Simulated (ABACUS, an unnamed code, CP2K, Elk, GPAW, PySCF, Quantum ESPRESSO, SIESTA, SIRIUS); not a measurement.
# PbS: bulk modulus by level of theory

**What was measured.** The bulk modulus of PbS (Galena) (Fm-3m) is reported as 51 GPa (arxiv:cond-mat/0210013). The runs below try to reproduce it.

```cif
data_structure
_symmetry_space_group_name_H-M 'Fm-3m'
_symmetry_Int_Tables_number 225
_cell_length_a 5.9315
_cell_length_b 5.9315
_cell_length_c 5.9315
_cell_angle_alpha 90.000
_cell_angle_beta 90.000
_cell_angle_gamma 90.000
_cell_volume 208.69
loop_
_atom_site_label
_atom_site_type_symbol
_atom_site_symmetry_multiplicity
_atom_site_Wyckoff_symbol
_atom_site_fract_x
_atom_site_fract_y
_atom_site_fract_z
_atom_site_occupancy
Pb1 Pb 4 a 0.00000 0.00000 0.00000 1
S1 S 4 b 0.50000 0.00000 0.00000 1
```

| rung | level | program and potentials | cutoff (eV) | k mesh | smearing | core time | chip | bulk modulus (GPa) | miss | notes |
| --- | --- | --- | --- | --- | --- | --- | --- | --- | --- | --- |
| LDA | LDA | GPAW, the program's PAW data sets (release 1.2.1) made for this functional | 600 | 6 × 6 × 6 | fermi-dirac 0.05 | - | AMD EPYC 9R45 Zen 5 | 60.7 | +19.0 % | - |
| GGA + dispersion | PBEsol+D3(zero damping) | GPAW, PAW data sets generated for this functional | 600 | 6 × 6 × 6 | fermi-dirac 0.05 | - | AMD EPYC 9R45 Zen 5 | 56.3 | +10.4 % | - |
| GGA + dispersion | BP86+D3(zero damping) | GPAW, PAW data sets generated for this functional | 600 | 6 × 6 × 6 | fermi-dirac 0.05 | - | AMD EPYC 9R45 Zen 5 | 51.0 | +0.0 % | - |
| non-local van der Waals functional | vdW-DF-cx | GPAW, GPAW PAW data sets (gpaw-data 1.2.1) | 600 | 6 × 6 × 6 | fermi-dirac 0.05 | - | AMD EPYC 9R45 Zen 5 | 57.1 | +12.0 % | potentials made for PBE |
| GGA | SOGGA | GPAW, PAW data sets generated for this functional | 600 | 6 × 6 × 6 | fermi-dirac 0.05 | - | Intel Xeon 6975P-C Granite Rapids | 57.4 | +12.5 % | - |
| GGA + dispersion | PBE+D3(zero damping) | GPAW, GPAW PAW data sets (gpaw-data 1.2.1) | 600 | 6 × 6 × 6 | fermi-dirac 0.05 | - | Intel Xeon Platinum 8488C Sapphire Rapids | 52.4 | +2.7 % | - |
| GGA | PBEsol | unnamed code, all-electron LAPW, scalar-relativistic | - | 8 × 8 × 8 | fermi-dirac 0.05 | 91 s | Arm Neoverse N1 | 59.1 | +15.9 % | - |
| GGA | PBE | CP2K, POTENTIAL_UZH Pb GTH-PBE-q4, S GTH-PBE-q6; TZVP-MOLOPT-PBE-GTH basis | - | 8 × 8 × 8 | fermi-dirac 0.05 | - | Arm Neoverse V1 | 53.2 | +4.3 % | atomic basis |
| LDA | LDA | SIESTA, files PseudoDojo sr-lda-0.4.1-standard, DZP (energy shift 0.003 Ry; two zetas on semicore shells) | - | 8 × 8 × 8 | fermi-dirac 0.05 | - | Intel Xeon 6975P-C Granite Rapids | 63.4 | +24.3 % | atomic basis |
| GGA | PBE | ABACUS, PseudoDojo NC SR 0.4.1 PBE standard, plane waves | 857 | 8 × 8 × 8 | fermi-dirac 0.05 | - | Intel Xeon Platinum 8559C Emerald Rapids | 53.0 | +3.9 % | - |
| GGA | PBEsol | GPAW, PAW data sets generated for this functional | 600 | 8 × 8 × 8 | fermi-dirac 0.05 | - | Arm Neoverse N1 | 58.9 | +15.5 % | - |
| GGA + dispersion | BP86+D3(BJ) | Quantum ESPRESSO, PseudoDojo 0.4 SR PBE stringent | 1225 | 8 × 8 × 8 | fixed | - | AMD EPYC 7B13 Zen 3 | 64.5 | +26.5 % | potentials made for PBE |
| GGA | PBEsol | Elk, all-electron APW+lo, large basis | - | 8 × 8 × 8 | fermi-dirac 0.05 | - | Intel Xeon 6975P-C Granite Rapids | 59.1 | +15.9 % | - |
| GGA | PBEsol | SIRIUS, PseudoDojo 0.4.1 PBEsol standard (scalar relativistic) | 765 | 8 × 8 × 8 | fermi-dirac 0.05 | - | Arm Neoverse N1 | 59.3 | +16.3 % | - |
| GGA | PBEsol | PySCF, DZVP-MOLOPT-SR/GTH-PBE (potentials made for PBE) | - | 5 × 5 × 5 | fermi-dirac 0.05 | - | Intel Xeon 6975P-C Granite Rapids | 57.3 | +12.4 % | coarse mesh; atomic basis; potentials made for PBE |
| LDA | LDA | PySCF, DZVP-MOLOPT-SR/GTH-PBE (potentials made for PBE) | - | 5 × 5 × 5 | fermi-dirac 0.05 | - | Intel Xeon 6975P-C Granite Rapids | 58.5 | +14.7 % | coarse mesh; atomic basis; potentials made for PBE |
| GGA | PBEsol | PySCF, DZVP-MOLOPT-SR/GTH-PBE (potentials made for PBE) | - | 6 × 6 × 6 | fermi-dirac 0.05 | - | Intel Xeon Platinum 8259CL Skylake/Cascade Lake | 56.8 | +11.4 % | atomic basis; potentials made for PBE |

Times are single runs on shared hosts, so they are rough; meshes, cutoffs and the tasks' sizes weigh on the time. Task: equation of state. All rows: no spin polarisation. Smearing widths are in eV. The cell comes from a database and isn't always the measured one. Meshes differ between rows, which moves values too. Meshes are those of the run's cell of 2 atoms unless a note names another. Misses use the values as printed. Runs on faulty files, with rough fits or with known faults for this quantity aren't shown. No row holds spin-orbit coupling.

By rung: LDA 60.7; GGA + dispersion 51.0 to 64.5; GGA 53.0 to 59.3; non-local van der Waals functional 57.1; LDA in atomic bases 63.4; LDA on coarse meshes 58.5; GGA in atomic bases 53.2 to 56.8; GGA on coarse meshes 57.3 (GPa). Measured: 51 GPa (arxiv:cond-mat/0210013). Closest, coarse meshes and atomic bases left aside, is BP86+D3(zero damping) (+0.0 %), and PBE misses by +3.9 % on plain settings. The runs are for a static lattice, while measurements hold temperature and zero-point motion.

Quantum ESPRESSO was version 7.5.
